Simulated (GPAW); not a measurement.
ZnNi, 2 atoms in the cell. The typed cell holds 2 atoms: a = 2.908 Å, b = 2.908 Å, c = 2.908 Å, α = 90.00°, β = 90.00°, γ = 90.00°.  The cell isn't the ideal one: atoms moved at random, drawn with an rms of 0.1 Å.

```yaml
Program: GPAW 26.7.0
Task: density of states
Functional: RPBE
Dispersion: D3
Potentials_or_basis: PAW data sets generated in the run's folder for this functional
Cutoff: 600 eV
Basis: pw
k_mesh: 5 × 5 × 5
Occupations: fermi-dirac, width 0.05 eV
Spin: collinear spin, ferromagnetic start
Starting_moments: "[0.0, 1.0] μB"
Hubbard_terms: Ni d U = 4.5 eV
U_projector_left_unscaled: no
Maxiter: 150
k_mesh_for_the_DOS: 7 × 7 × 7
Dos_width: 0.2 eV
```

Potentials or basis: PAW data sets generated in the run's folder for this functional, pw.

Command:

```console
$ gpaw-setup -f RPBE Ni Zn
$ OMP_NUM_THREADS=1 python run.py
```

Hardware: 1 thread of Intel(R) Xeon(R) Platinum 8259CL CPU @ 2.50GHz (Skylake/Cascade Lake) (shared host).

Problem. How long does it take, and how much memory?

Solution. Wall time 3.1 min on 1 thread of Intel(R) Xeon(R) Platinum 8259CL CPU @ 2.50GHz (Skylake/Cascade Lake) (shared host), peak memory 0.42 GiB. Counts: scf iterations 19, plane waves 834, bands 25, k points 63.
